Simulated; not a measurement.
**KCrO₂: which magnetic state is lowest?**

Method: DFT PBE, scalar-relativistic, plane waves, PAW.

```xyz
4
Lattice="1.5221 0.8788 5.9641 -1.5221 0.8788 5.9641 0.0000 -1.7576 5.9641" Properties=species:S:1:pos:R:3 pbc="T T T"
K     0.0000    0.0000    0.0000
Cr    0.0000    0.0000    8.9461
O     0.0000    0.0000    4.0096
O     0.0000    0.0000   13.8826
```

```json
{"plane-wave cutoff": "420 eV", "Γ-centred k-mesh": "12×12×12", "occupation rule": "Gaussian smearing, 0.02 eV", "list of starting moments (μB, in atom order)": "0 3 0 0", "check for lower electronic states after the SCF": "on"}
```

Each order was relaxed in cell and atoms. No Hubbard U is used, and semilocal functionals often make open-shell oxides metallic. Site moments are spin moments in atom-centred spheres that scale with the neighbour distance. The states are those that the runs reached from these starts; a lower one can exist. No antiferromagnetic start is among these.

Problem. Order the starts by the energy of the state that they reach, lowest first.
A. ferromagnetic
B. no spin

Solution. A (0.00 meV/atom), B (329 meV/atom).

```
        start ends energy above lowest (meV/atom) site moments (μB) gap on mesh (eV) volume (Å³/atom)
      no spin non-magnetic                             329     none over 0.05             metal             11.53
ferromagnetic ferromagnetic                            0.00           Cr +2.46              1.32             12.35
```

Cost: 2 runs of about 4.3 core-minutes in all, on Arm Neoverse V2 (shared hosts).